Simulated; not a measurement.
The system is Cs2InAgCl6.

```
Cs In Ag Cl
1.0
     0.00000    5.23450    5.23450
     5.23450    0.00000    5.23450
     5.23450    5.23450    0.00000
Cs In Ag Cl
2 1 1 6
Direct
  0.75000 0.75000 0.75000
  0.25000 0.25000 0.25000
  0.00000 0.00000 0.00000
  0.50000 0.50000 0.50000
  0.76021 0.76021 0.23979
  0.23979 0.23979 0.76021
  0.76021 0.23979 0.76021
  0.23979 0.76021 0.76021
  0.23979 0.76021 0.23979
  0.76021 0.23979 0.23979
```

Base run:

| Item | Value |
| --- | --- |
| Program | unnamed code |
| Functional | LDA |
| Potentials or basis | built-in PAW |
| Cutoff | 420 eV |
| Density cutoff | 1680 eV |
| k mesh | 4 × 4 × 4 |
| Occupations | fermi-dirac, width 0.05 eV |
| Spin | no spin polarisation |

Its results: band gap on the k mesh 0.90 eV, direct; pressure -2.2 GPa; largest force 0.313 eV/Å.

Task: The run is repeated on the same cell with these changes: functional from LDA to PBEsol. What comes out?

Result: Band gap on the k mesh 1.04 eV, direct; pressure -0.3 GPa; largest force 0.322 eV/Å.

PBEsol binds less tightly than LDA, so the same cell stands under more pressure.

Caveats: spin-orbit coupling is left out, which moves the levels of the heavy elements; the PAW data sets come from PBE, with cores solved anew for the run's functional, which leaves a small shift of forces and pressure.

Not every run made on this cell is shown here.

Wall time of the runs with 10 atoms in the input: PBEsol single point, 3.1 s; LDA band structure, 20 s. They ran on 4 threads of Arm Neoverse V1. Launch command: `dft run input.yaml --threads 4 --pin off --max-ram 11264MiB --backend cpu --events-out ev --progress --plain --runs-dir out`. The times give a sense of scale, and aren't a controlled comparison. The hosts were shared with other jobs. The program was a development build.
